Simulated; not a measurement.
A plane-wave DFT run (scalar-relativistic PAW potentials unless the input names others): input and command.

```yaml
crystal:
  lattice:
    - [3.6350197311, 0.0, 0.0]
    - [-1.8175098655, 3.1480194304, 0.0]
    - [0.0, 0.0, 5.7227453969]
  atoms:
    - { symbol: Zr, position: [0.0, 0.0, 0.0] }
    - { symbol: S, position: [0.3333333333, 0.6666666667, 0.2552453888] }
    - { symbol: S, position: [0.6666666667, 0.3333333333, 0.7447546112] }
basis:
  ecutwfc: "50 eV"
kpoints:
  mp_grid: { grid: [12, 12, 6] }
hamiltonian:
  xc: pbe
  dispersion: d3bj
scf:
  occupations: { method: gaussian, width: 0.05 }
  max_iter: 100
output:
  forces: true
  eigenvalues: true
  stress: true
```

```bash
dft run input.yaml --threads 1 --pin off --max-ram 2560MiB --backend cpu --events-out ev --progress --plain --runs-dir out
```

Abridged log:
```
Pseudopotentials: kind: paw
Pseudopotential: Zr, paw, valence charge 12, recommended cutoff 420 eV (normal)
Pseudopotential: S, paw, valence charge 6, recommended cutoff 420 eV (normal)
Functional definition: PBE
Crystal: 3 atoms, lattice volume = 65.486 Å³
Basis set: ecut = 50 eV, 43 PW (Γ), exchange–correlation on 18×18×30 points (8 copies of the dense FFT grid, shifted against one another)
Bands: 16, of which v1, the nominal top of the filled ones, is band 12 counted from 1 (11 counted from 0)
Symmetry: 12 space group operations
Space group: P-3m1 (ITA 164), of the structure as read, at distance tolerance 4.0e-5 Å
k-points: 100 of 864
Initial density: superposition of atomic densities (neutral atoms: chi_scale 0, normalization atom), corrected by the library's trained network
Initial wavefunctions: pseudopotential atomic-orbital guess
Functional: x = pbe(κ = 0.804, μ = 0.21951497), c = pbe(β = 0.06672455)
SCF iter   1: F=—  HF=-5862.871589 eV  |F-HF|=—  |Δ(HF+E_count)|=         —  Δρ=3.22e-1  dr2=7.65e1  ethr=1.77e-3  ⟨swp⟩=1.0  Hψ=5234  notcnv=0
SCF iter   2: F=—  HF=-5831.607972 eV  |F-HF|=—  |Δ(HF+E_count)|=    3.13e1  Δρ=1.98e-1  dr2=2.91e1  ethr=1.77e-3  ⟨swp⟩=3.0  Hψ=4346  notcnv=0
SCF iter   3: F=—  HF=-5810.520897 eV  |F-HF|=—  |Δ(HF+E_count)|=    2.11e1  Δρ=1.38e-2  dr2=1.91e-1  ethr=1.77e-3  ⟨swp⟩=3.8  Hψ=4685  notcnv=0
SCF iter   4: F=—  HF=-5810.451392 eV  |F-HF|=—  |Δ(HF+E_count)|=   6.95e-2  Δρ=4.67e-3  dr2=1.68e-2  ethr=7.96e-4  ⟨swp⟩=2.2  Hψ=2823  notcnv=0
SCF iter   5: F=—  HF=-5810.452923 eV  |F-HF|=—  |Δ(HF+E_count)|=   1.53e-3  Δρ=8.69e-4  dr2=5.03e-4  ethr=6.99e-5  ⟨swp⟩=2.4  Hψ=2149  notcnv=0  defer=1
SCF iter   6: F=—  HF=-5810.453104 eV  |F-HF|=—  |Δ(HF+E_count)|=   1.81e-4  Δρ=1.18e-4  dr2=1.27e-5  ethr=2.09e-6  ⟨swp⟩=1.8  Hψ=2069  notcnv=0
SCF iter   7: F=—  HF=-5809.996293 eV  |F-HF|=—  |Δ(HF+E_count)|=   4.57e-1  Δρ=1.76e-4  dr2=2.24e-5  ethr=5.29e-8  ⟨swp⟩=3.0  Hψ=3502  notcnv=0
SCF iter   8: F=—  HF=-5809.996291 eV  |F-HF|=—  |Δ(HF+E_count)|=   1.48e-6  Δρ=1.51e-4  dr2=1.65e-5  ethr=5.29e-8  ⟨swp⟩=1.0  Hψ=1608  notcnv=0
SCF iter   9: F=-5809.996288 eV  HF=-5809.996288 eV  |F-HF|=4.28e-9  |Δ(HF+E_count)|=   3.50e-6  Δρ=5.67e-6  dr2=2.16e-8  ethr=4.17e-10  ⟨swp⟩=4.4  Hψ=7814  notcnv=0
SCF 1 converged in 9 iterations: F = -5809.996288 eV  dr2 = 2.16e-8
SCF converged after 9 iterations
Free energy (F): -5809.996288 eV
Harris-Foulkes:  -5809.996288 eV  (|F-HF|=4.28e-9)
Internal energy: -5809.996065 eV  (E = F + TS)
E sigma→0 (E₀):  -5809.996177 eV
Entropy (-TS):   -0.000223 eV (-0.074 meV/atom)
Fermi energy:    11.696928 eV
  E_disp       = -1.089658  (pairwise vdW)
--- Forces (eV/Å), atoms counted from 1 ---
  atom   1  Zr     0.00000000     0.00000000     0.00000000
  atom   2  S      0.00000000     0.00000000    -3.05432630
  atom   3  S      0.00000000     0.00000000     3.05432630
--- Stress (GPa, compression-positive) ---
      -33.977609       0.000000       0.000000
        0.000000     -33.977609       0.000000
        0.000000       0.000000     -38.313134
  P = ⅓ Tr σ = -35.4228 GPa (-354.228 kbar)
```

Q: Find the fault.

A: The fault is a cutoff far too low (basis.ecutwfc: 420 → "50 eV", the first being the value of the sound run). Setting it back cures it. The log, from which this was withheld above, says: «Warning: basis.ecutwfc = 50 eV is below the records' recommended 420 eV, and the density's cutoff is lower with it unless basis.ecutrho_ratio is high enough to keep the records' density cutoff: compare with a run at a higher cutoff» The run converged all the same, with an energy at zero smearing 61.2 eV/atom above the reference's, pressure -35.42 GPa, largest force 3.054 eV/Å, no gap on the mesh, so convergence alone doesn't show that an input is right. A reference run from the same start on usual settings converged with pressure -0.04 GPa, largest force 0.003 eV/Å, gap on the mesh 0.66 eV.

It took 1.4 s on 1 thread of AMD EPYC 7R43 64-Core Processor (Zen 3) (shared host), peak memory 0.32 GiB.